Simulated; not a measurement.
HfIr$_{3}$: stiffness from a series of strains

```yaml
crystal:
  lattice:
    - [3.92600, 0.00000, 0.00000]
    - [0.00000, 3.92600, 0.00000]
    - [0.00000, 0.00000, 3.92600]
  atoms:
    - { symbol: Hf, position: [0.00000, 0.00000, 0.00000] }
    - { symbol: Ir, position: [0.00000, 0.50000, 0.50000] }
    - { symbol: Ir, position: [0.50000, 0.00000, 0.50000] }
    - { symbol: Ir, position: [0.50000, 0.50000, 0.00000] }
```

Atom numbers follow the list: Hf1, Ir2, Ir3, Ir4.

The conventional cell has a = 3.926 Å, b = 3.926 Å, c = 3.926 Å, α = 90.00°, β = 90.00°, γ = 90.00°. Hf (atom 1) is surrounded by 12 Ir at 2.78 Å. Ir (atom 2) has 4 Hf at 2.78 Å and 8 Ir at 2.78 Å as nearest neighbours.

The geometry is COD entry 1522740, unchecked; take it as a test cell.

Spin polarisation is left out, and whether a magnetic state lies lower isn't shown here.

No spin–orbit coupling, which matters for the heavy atoms here.

Level of theory: DFT, LDA, all-electron LAPW, scalar-relativistic.

Sampling and basis: a Γ-centred 11×11×11 k mesh, Fermi–Dirac smearing of 0.05 eV, basis error target 1 meV/atom, no spin polarisation.

The strain is applied along the Cartesian axes of the cell as listed (γ is the engineering shear, twice εxy = εyz = εzx). Fractional coordinates are held (clamped ions).

σ is the change of stress from the unstrained cell, whose pressure is -6.26 GPa (positive in compression); in σ tension is positive, so slopes are stress–strain coefficients at that pressure. In a metal the k mesh adds noise.

Only quantities that a quadratic follows smoothly over the whole series are listed; rougher ones are left out.

| γ | σxy (GPa) |
| --- | --- |
| -0.0200 | -4.38 |
| 0.0000 | 0.00 |
| 0.0100 | 2.21 |
| 0.0200 | 4.42 |

Problem. Fit the series and read off the stiffness at zero strain.

Solution. Least-squares fits y = p0 + p1 x + p2 x² to the rows give σxy (GPa): p1 = 220, p2 = 45. So C44 (clamped ions) = 220 GPa.

Problem. One run, at γ = -0.0100, is withheld. Predict its row.

Solution. The fits give -2.19; the run gave -2.20.

Time and hardware: 5 timed runs behind this (inputs of 4 atoms) took 2 to 8.7 min of wall time each (median 8.2 min), on one thread of Arm Neoverse V1 or Intel Xeon 6975P-C (Granite Rapids). Launch command: `dft run input.yaml --threads 1 --pin off --max-ram 4096MiB --backend cpu --events-out ev --progress --plain --runs-dir out`. The hosts were shared, and the program was a development build.
